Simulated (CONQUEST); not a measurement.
The system is GeSe.

```
CELL_PARAMETERS angstrom
3.82000 0.00000 0.00000
0.00000 4.38000 0.00000
0.00000 0.00000 10.79000
ATOMIC_POSITIONS crystal
Se 0.25738 0.50945 0.14429
Se 0.24965 0.99825 0.64440
Se 0.74077 0.00189 0.34970
Se 0.74619 0.48771 0.84708
Ge 0.25006 0.11325 0.87801
Ge 0.25097 0.39055 0.37794
Ge 0.76046 0.61234 0.61839
Ge 0.75127 0.89092 0.12025
```

The cell isn't the ideal one: atoms moved at random, drawn with an rms of 0.05 Å.

Base run:

```yaml
Program: CONQUEST 1.3
Functional: PBE
Potentials_or_basis: PseudoDojo NC PBE, DZP, multi-site functions of range 8 bohr, grid cutoff 120 Ha
k_mesh: 7 × 6 × 3
Occupations: fermi-dirac, width 0.05 eV
Spin: no spin polarisation
```

Its results: band gap on the k mesh 0.67 eV, indirect (least direct gap 0.75 eV); pressure 5.8 GPa; largest force 0.844 eV/Å.

Q: The run is repeated on the same cell with these changes: potentials or basis from PseudoDojo NC PBE, DZP, multi-site functions of range 8 bohr, grid cutoff 120 Ha to PseudoDojo NC PBE, DZP, multi-site functions of range 3 bohr, grid cutoff 120 Ha. What comes out?

A: Band gap on the k mesh 1.39 eV, direct; pressure 4.7 GPa; largest force 1.435 eV/Å.

Caveats: multi-site functions contract the basis, which raises the energy a little and makes forces and stress less exact; an odd mesh through Γ misses points on the zone boundary, where band edges often lie; the basis of atomic orbitals isn't converged, which shifts pressures, moduli and gaps.

Cost: of two timed runs behind this (PBE single point), the shorter needed 71 s of wall time and the longer 1.9 min, on one thread of Intel Xeon 6975P-C (Granite Rapids). Launch command: `Conquest`. The hosts were shared, so the times are rough.
